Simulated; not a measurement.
Runs of the program on Fe3RhN. Symmetry: Pm-3m, No. 221, cubic system. Conventional cell: a = 3.839 Å, b = 3.839 Å, c = 3.839 Å, α = 90.00°, β = 90.00°, γ = 90.00°. Rh (site symmetry m-3m) has 12 Fe at 2.71 Å as nearest neighbours. Around Fe (site symmetry 4/mmm) lie 2 N at 1.92 Å. Around N (site symmetry m-3m) lie 6 Fe at 1.92 Å. The cell comes from a database or a generator and needn't be the stable form of this composition.

| spin | k mesh | gap on the mesh (eV) | pressure (GPa) | moment (μB) |
| --- | --- | --- | --- | --- |
| collinear, random start | 7 × 7 × 7 | none | -0.6 | 8.68 |
| off | 7 × 7 × 7 | none | -19.3 | - |
| non-collinear, random start | 5 × 5 × 5 | none | (a) | 8.63 |
| collinear, ferromagnetic start | 7 × 7 × 7 | none | -0.6 | 8.68 |

Alike in all rows: task single point; level PBE; potentials or basis built-in PAW; cell as given; cutoff (eV) 420; smearing fermi-dirac 0.05 eV.

**Question.** Estimate the missing entries.

**Answer.** (a) -0.8.

Caveats: the starting moments weren't kept (some runs).

A k mesh can miss the band edges, and the runs leave out spin-orbit coupling on Rh.

A gap of «none» marks a metal or a gap under the smearing width.

Cost: 4 timed runs behind this (PBE single point; inputs of 5 atoms) took 0.83 s to 1.9 min of wall time each, on 2 threads of Intel Xeon 6975P-C (Granite Rapids). Launch command: `dft run input.yaml --threads 2 --pin off --max-ram 5632MiB --backend cpu --events-out ev --progress --plain --runs-dir out`. The hosts were shared with other jobs. The program was a development build.
